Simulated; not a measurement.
# A plane-wave run on Ag2TeS3

input.yaml

```yaml
crystal:
  lattice:
    - [3.381435, 5.766337, 0.0]
    - [3.381435, -5.766337, 0.0]
    - [3.173454, 0.0, -6.982886]
  atoms:
    - { symbol: Ag, position: [0.4844, 0.9346, 0.8692] }
    - { symbol: Ag, position: [0.9346, 0.4844, 0.3692] }
    - { symbol: S, position: [0.8171, 0.0569, 0.5557] }
    - { symbol: S, position: [0.0569, 0.8171, 0.0557] }
    - { symbol: Ag, position: [0.1506, 0.276, 0.906] }
    - { symbol: Ag, position: [0.276, 0.1506, 0.406] }
    - { symbol: Te, position: [0.6013, 0.7987, 0.4] }
    - { symbol: Te, position: [0.7987, 0.6013, 0.9] }
    - { symbol: S, position: [0.7449, 0.2205, 0.0309] }
    - { symbol: S, position: [0.2205, 0.7449, 0.5309] }
    - { symbol: S, position: [0.5036, 0.4138, 0.5972] }
    - { symbol: S, position: [0.4138, 0.5036, 0.0972] }
  symmetry: { tolerance: 0.0003 }
kpoints:
  mp_grid: { grid: [5, 5, 4], shift: [0, 0, 0] }
  band_path:
    path:
      - [0.0, 0.0, 0.0]
      - [0.5, -0.5, 0.0]
      - [0.5, -0.5, -0.5]
      - [0.0, 0.0, -0.5]
      - [0.0, 0.0, 0.0]
      - [0.0, -0.5, -0.5]
      - [0.0, 0.0, 0.0]
      - [0.0, -0.5, 0.0]
    npoints: 8
magnetization:
  spin_polarized: false
scf:
  occupations: { method: fermi_dirac }
  lower_state_search: "off"
  max_iter: 200
hamiltonian:
  pseudopotentials: { kind: paw }
  xc: pbe
basis:
  ecutwfc: 420
  fft_grid_basis: typed
output:
  forces: true
  stress: true
  eigenvalues: true
  populations: true
  elf: true
  write_potential: true
  volumetric_format: npy
  dos:
    e_range: [-12, 8]
    de: 0.05
    projected: { site_lists: { Ag: [Ag], S: [S], Te: [Te] } }
checkpoint:
  read: saved_state
```

The saved state is an earlier solution for the same cell, perhaps on another mesh. 

Parts of the output:

```
Pseudopotentials: kind: paw
Pseudopotential: Ag, paw, valence charge 19, recommended cutoff 420 eV (normal), Ag.paw
Pseudopotential: S, paw, valence charge 6, recommended cutoff 420 eV (normal), S.paw
Pseudopotential: Te, paw, valence charge 16, recommended cutoff 420 eV (normal), Te.paw
Functional definition: PBE
  exchange = pbe_x(kappa = kappa, mu = beta*pi^2/3)
  correlation = pbe_c(beta = beta)
Crystal: 12 atoms, lattice volume = 272.312 Å³
Basis set: ecut = 420 eV, 5317 PW (Γ), exchange–correlation on 90×90×108 points (8 copies of the dense FFT grid, shifted against one another)
Bands: 87, of which v1, the nominal top of the filled ones, is band 72 counted from 1 (71 counted from 0)
Symmetry: 2 space group operations
Space group: Cc (ITA 9), of the structure as read, at distance tolerance 1.9e-3 Å
k-points: 33 of 100 (time reversal used)
Initial density: read from a saved state, or passed on in memory by an earlier SCF of this step, an earlier step, the calling program or the single point that the run made first
Functional: x = pbe(κ = 0.804, μ = 0.2195), c = pbe(β = 0.0667)
SCF iter   1: F=—  Δρ=4.51e-4  dr2=5.30e-4
SCF iter   2: F=—  Δρ=2.44e-4  dr2=1.64e-4
SCF iter   3: F=—  Δρ=5.30e-5  dr2=1.07e-5
SCF iter   4: F=—  Δρ=2.77e-5  dr2=2.07e-6
SCF iter   5: F=—  Δρ=1.02e-5  dr2=2.91e-7
SCF iter   6: F=-49734.6743 eV  Δρ=2.81e-6  dr2=2.81e-8
Free energy (F): -49734.6743 eV
Harris-Foulkes:  -49734.6743 eV  (|F-HF|=1.81e-8)
Internal energy: -49734.6734 eV  (E = F + TS)
E sigma→0 (E₀):  -49734.6738 eV
Entropy (-TS):   -0.0009 eV (-0.071 meV/atom)
Fermi energy:    9.1961 eV
--- Per-component energies (eV) ---
  E_band       = -1984.9933
  E_kinetic    = 3111.6667
  E_local      = -16046.4289  (includes V_loc(G=0)·N_el)
  E_nonlocal   = -120.1576
  E_hartree    = 7590.6283
  E_xc         = -1565.8510
  E_vxc        = -1665.7337  (∫ρ·V_xc dr)
  E_paw        = -28541.4328  (= ΣΔE_a)
  E_vpaw       = -2445.5957  (= ΣTr[D̂ρ^β])
  E_aug_tail   = 0.0009  (compensation charges beyond the density's cutoff)
  E_ewald      = -14163.0991
  E_smearing   = -0.0009  (= −TS)
--- Forces (eV/Å), atoms counted from 1 ---
  atom   1  Ag     0.0643    -0.0167    -0.0660
  atom   2  Ag     0.0643     0.0167    -0.0660
  atom   3  S      0.5137    -0.0999    -0.2383
  atom   4  S      0.5137     0.0999    -0.2383
  atom   5  Ag    -0.0180     0.0467    -0.0199
  atom   6  Ag    -0.0180    -0.0467    -0.0199
  atom   7  Te    -0.0826     0.0804     0.7611
  atom   8  Te    -0.0826    -0.0804     0.7611
  atom   9  S     -0.2757     0.4305    -0.1447
  atom  10  S     -0.2757    -0.4305    -0.1447
  atom  11  S     -0.2017     0.3161    -0.2920
  atom  12  S     -0.2017    -0.3161    -0.2920
--- Stress (GPa, compression-positive) ---
        3.2611       0.0000      -0.2176
        0.0000       2.8888       0.0000
       -0.2176       0.0000       2.5282
  P = ⅓ Tr σ = 2.8927 GPa (28.927 kbar)
--- Löwdin populations: 12 sites ---
  site symbol       q [e]
     0     Ag     18.4614
     1     Ag     18.4614
     2      S      6.5345
     3      S      6.5345
     4     Ag     18.4647
     5     Ag     18.4647
     6     Te     14.9670
     7     Te     14.9670
     8      S      6.5481
     9      S      6.5481
    10      S      6.5725
    11      S      6.5725
  spilling = 0.0063 (of n_electrons = 144.0000)
```

Origin: a database entry at a rescaled volume.

The run behind this (12 atoms in its input) took 1.8 min of wall time on one thread (processor not recorded). The program was a development build.
